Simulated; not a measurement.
Density of states of HfRh3 (Pm-3m, a = 3.895 Å, b = 3.895 Å, c = 3.895 Å, α = 90.00°, β = 90.00°, γ = 90.00°), in states per eV and primitive cell, averaged over bins of 0.5 eV. Computed with an electronic-structure code, DFT PBEsol, scalar-relativistic, plane waves, PAW.

Cutoff 420 eV; k points 12×12×12 on the computed 4-atom cell (Γ-centred); Gaussian smearing, width 0.10 eV; no spin polarisation.

The cell is relaxed at this level. The states (both spins) are summed by tetrahedra on a 18×18×18 mesh at the self-consistent density. Energies are bin centres; the table starts no lower than −8 eV and ends at 6 eV, or lower where the solved bands end.

It is a metal at this level.

```
E − E_F (eV) total Rh 4d Hf 5d Rh 5s Hf 6s
       -7.40   0.10   0.00   0.00   0.06   0.03
       -6.90   0.22   0.00   0.00   0.14   0.06
       -6.40   0.34   0.01   0.01   0.21   0.10
       -5.90   0.49   0.03   0.02   0.28   0.13
       -5.40   1.64   0.72   0.19   0.44   0.25
       -4.90   4.78   3.10   0.64   0.65   0.32
       -4.40   7.10   5.40   0.85   0.56   0.19
       -3.90   5.48   4.55   0.58   0.23   0.04
       -3.40   4.94   4.24   0.45   0.13   0.01
       -2.90   5.12   4.45   0.37   0.17   0.03
       -2.40   5.44   4.61   0.36   0.31   0.04
       -1.90   8.32   7.14   0.72   0.29   0.04
       -1.40   6.16   5.12   0.62   0.28   0.03
       -0.90   6.12   5.33   0.44   0.16   0.04
       -0.40   4.53   3.59   0.46   0.16   0.18
        0.10   3.11   2.15   0.46   0.13   0.21
        0.60   2.89   2.49   0.17   0.07   0.07
        1.10   0.96   0.77   0.08   0.04   0.03
        1.60   0.13   0.02   0.03   0.02   0.02
        2.10   0.59   0.13   0.26   0.05   0.01
        2.60   5.22   1.43   2.78   0.59   0.01
        3.10   5.22   1.74   2.75   0.53   0.01
        3.60   3.63   1.02   2.07   0.28   0.06
        4.10   1.52   0.22   1.00   0.18   0.05
        4.60   1.67   0.25   1.01   0.19   0.07
        5.10   1.25   0.19   0.75   0.13   0.04
        5.60   1.02   0.16   0.58   0.09   0.02
```

The columns after the total are the main Löwdin projections on the occupied valence shells of the potentials; 2 others are left out. The rest of the total lies in those, in shells that are empty in the free atom, which aren't projected, and between the atoms.

Spin-orbit coupling is left out, which matters for the bands of heavy elements.

Cost: 1 run of about 0.86 core-minutes, on Arm Neoverse V2 (shared hosts).